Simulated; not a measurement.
The system is Cd2SeS.

```
Cd Se S
1.0
     4.29765    0.00000    0.00000
    -2.14883    3.72188    0.00000
     0.00000    0.00000    7.00787
Cd Se S
2 1 1
Direct
  0.33333 0.66667 0.00964
  0.00000 0.00000 0.49023
  0.33333 0.66667 0.62575
  0.00000 0.00000 0.12238
```

The cell comes from a database or a generator and needn't be the stable form of this composition.

Below is the output of the program for this cell. Logs are shortened: lines on timing, memory, paths and dates and some standing lists are left out, and cuts for length are marked.

```text
Warning: RAYON_NUM_THREADS=2 ignored (pool sized by the plan → 2); use --threads N
scf.n_extra_bands = 10 over 31 filled bands (N_el = 62.0): the run solves 41 bands
Engine: dft, aarch64-unknown-linux-gnu
Pseudopotentials: kind: paw
Pseudopotential: Cd, paw, valence charge 20, recommended cutoff 420 eV (normal), Cd.paw
Pseudopotential: Se, paw, valence charge 16, recommended cutoff 420 eV (normal), Se.paw
Pseudopotential: S, paw, valence charge 6, recommended cutoff 420 eV (normal), S.paw
Functional definition: PBEsol
  exchange = pbesol_x
  correlation = pbesol_c
Crystal: 4 atoms, lattice volume = 112.093 Å³
Basis set: ecut = 420 eV, 2189 PW (Γ), exchange–correlation on 60×60×96 points (8 copies of the dense FFT grid, shifted against one another)
Bands: 41, of which v1, the nominal top of the filled ones, is band 31 counted from 1 (30 counted from 0)
Symmetry: 6 space group operations
Space group: P3m1 (ITA 156), of the structure as read, at distance tolerance 4.8e-5 Å
k-points: 28 of 196 (time reversal used)
Non-local potential: Cd, projectors of the file, l = 0: 3, l = 1: 2, l = 2: 2, l = 3: 1
Non-local potential: Se, projectors of the file, l = 0: 2, l = 1: 2, l = 2: 3, l = 3: 1
Non-local potential: S, projectors of the file, l = 0: 2, l = 1: 2, l = 2: 2
PAW form: soft (Blöchl's): semilocal exchange-correlation on the pseudo side does not see the compensation charge
PAW frozen core: Cd, regenerated for the run's functional, and the local potential with it (the file was generated under x = pbe(κ = 0.804, μ = 0.2195149727645171), c = pbe(β = 0.06672455060314922))
PAW frozen core: Se, regenerated for the run's functional, and the local potential with it (the file was generated under x = pbe(κ = 0.804, μ = 0.2195149727645171), c = pbe(β = 0.06672455060314922))
PAW frozen core: S, regenerated for the run's functional, and the local potential with it (the file was generated under x = pbe(κ = 0.804, μ = 0.2195149727645171), c = pbe(β = 0.06672455060314922))
[... 26 lines left out ...]
  E_band       = -1444.504936
  E_kinetic    = 1232.026537
  E_local      = -10818.528611  (includes V_loc(G=0)·N_el)
  E_nonlocal   = -490.355217
  E_hartree    = 5062.372847
  E_xc         = -548.203126
  E_vxc        = -624.662777  (∫ρ·V_xc dr)
  E_paw        = -10480.543889  (= ΣΔE_a)
  E_vpaw       = -867.734128  (= ΣTr[D̂ρ^β])
  E_aug_tail   = -0.000596  (compensation charges beyond the density's cutoff)
  E_ewald      = -6638.060231
  E_core_change = 1.754319  (= ΣΔE_core)
  E_smearing   = -0.000048  (= −TS)
  E_closure    = 0.000000  (closes the sum)
  Σ components = -22679.538016   (vs F -22679.538016, Δ=0.00e0)
--- Forces (eV/Å), atoms counted from 1 ---
  atom   1  Cd     0.00000000     0.00000000     0.02826770
  atom   2  Cd    -0.00000000    -0.00000000    -0.03143288
  atom   3  Se     0.00000000     0.00000000    -0.00309681
  atom   4  S     -0.00000000    -0.00000000     0.00624187
  max |Σ_I F_I| component: 2.01e-5 eV/Å
--- Stress (GPa, compression-positive) ---
       -2.948792       0.000000      -0.000000
        0.000000      -2.948792      -0.000000
       -0.000000      -0.000000      -2.954195
  P = ⅓ Tr σ = -2.9506 GPa (-29.506 kbar)
--- Band table (eV; the first three rows and the last of 28) ---
  k-point 0: bands = ["-95.0049", "-94.9142", "-56.1139", "-56.1006", "-56.1006", "-56.0180", "-56.0180", "-56.0051", "-40.1430", "-40.1390", "-40.1390", "-40.1312", "-40.1312", "-5.8901", "-5.4996", "-1.3412", "-1.3412", "-1.3250", "-1.2247", "-1.2247", "-1.0185", "-1.0185", "-0.9145", "-0.9145", "-0.6717", "2.1837", "5.5170", "5.5170", "6.2331", "6.3947", "6.3947", "6.9561", "8.6438", "12.3697", "12.3697", "12.6625", "13.4531", "13.4531", "13.6488", "15.7696", "15.7696"]
  k-point 1: bands = ["-95.0049", "-94.9142", "-56.1139", "-56.1006", "-56.1006", "-56.0180", "-56.0180", "-56.0051", "-40.1430", "-40.1390", "-40.1390", "-40.1312", "-40.1312", "-5.8409", "-5.5470", "-1.3383", "-1.3383", "-1.2849", "-1.2329", "-1.2329", "-1.0102", "-1.0102", "-0.9182", "-0.9182", "-0.8542", "2.6804", "5.1492", "5.5849", "5.5849", "6.3135", "6.3135", "7.9307", "8.7291", "12.1595", "12.4452", "12.4452", "13.0582", "13.1896", "13.1896", "16.0143", "16.2202"]
  k-point 2: bands = ["-95.0049", "-94.9142", "-56.1139", "-56.1006", "-56.1006", "-56.0180", "-56.0180", "-56.0051", "-40.1430", "-40.1390", "-40.1390", "-40.1312", "-40.1312", "-5.7633", "-5.6229", "-1.3348", "-1.3348", "-1.2415", "-1.2415", "-1.1677", "-1.0936", "-1.0012", "-1.0012", "-0.9229", "-0.9229", "3.7343", "3.8891", "5.6721", "5.6721", "6.2131", "6.2131", "8.5456", "8.8307", "11.8758", "12.3470", "12.6581", "12.6581", "12.8118", "12.8118", "16.4831", "16.6660"]
  k-point 27: bands = ["-95.0049", "-94.9142", "-56.1138", "-56.1008", "-56.1007", "-56.0182", "-56.0181", "-56.0051", "-40.1429", "-40.1391", "-40.1390", "-40.1312", "-40.1312", "-5.4929", "-5.3791", "-1.2103", "-1.2016", "-1.1671", "-1.1287", "-1.0283", "-1.0193", "-0.9679", "-0.9383", "-0.5827", "-0.5785", "2.4171", "2.5470", "4.0365", "4.3451", "5.1372", "5.3645", "10.0804", "10.1421", "11.7563", "12.0229", "12.4497", "12.8185", "14.3766", "14.5963", "15.8540", "16.2383"]
```

What input gives this log?

Band structure with PBEsol, no spin polarisation. The files as run (others can give the same):

input.yaml
```yaml
crystal:
  lattice:
    - [4.2976524075, 0.0, 0.0]
    - [-2.1488262038, 3.7218761616, 0.0]
    - [0.0, 0.0, 7.0078730001]
  atoms:
    - { symbol: Cd, position: [0.3333333333, 0.6666666667, 0.009644] }
    - { symbol: Cd, position: [0.0, 0.0, 0.490227] }
    - { symbol: Se, position: [0.3333333333, 0.6666666667, 0.625746] }
    - { symbol: S, position: [0.0, 0.0, 0.122382] }
hamiltonian:
  xc: pbesol
  pseudopotentials: { kind: paw }
kpoints:
  mp_grid: { grid: [7, 7, 4] }
  band_path:
    path:
      - [[0.0, 0.0, 0.0], [0.5, 0.0, 0.0], [0.3333333333, 0.3333333333, 0.0], [0.0, 0.0, 0.0], [0.0, 0.0, 0.5], [0.5, 0.0, 0.5], [0.3333333333, 0.3333333333, 0.5], [0.0, 0.0, 0.5]]
      - [[0.5, 0.0, 0.5], [0.5, 0.0, 0.0]]
      - [[0.3333333333, 0.3333333333, 0.0], [0.3333333333, 0.3333333333, 0.5]]
    npoints: 14
scf:
  occupations: { method: fermi_dirac, width: 0.05 }
  n_extra_bands: 10
output:
  forces: true
  stress: true
  eigenvalues: true
  fatbands: true
```

Potentials or basis: built-in PAW.
The run is started by
```bash
$ dft run input.yaml --threads 2 --pin off --max-ram 5632MiB --backend cpu --events-out ev --progress --plain --runs-dir out
```

Caveat: the PAW data sets come from PBE, with cores solved anew for the run's functional, which leaves a small shift of forces and pressure.

The PBEsol band structure behind this (4 atoms in its input) took 26 s (wall time) on 2 threads of Arm Neoverse V2, with a peak memory of 0.55 GiB. The host was shared with other jobs. The program was a development build.
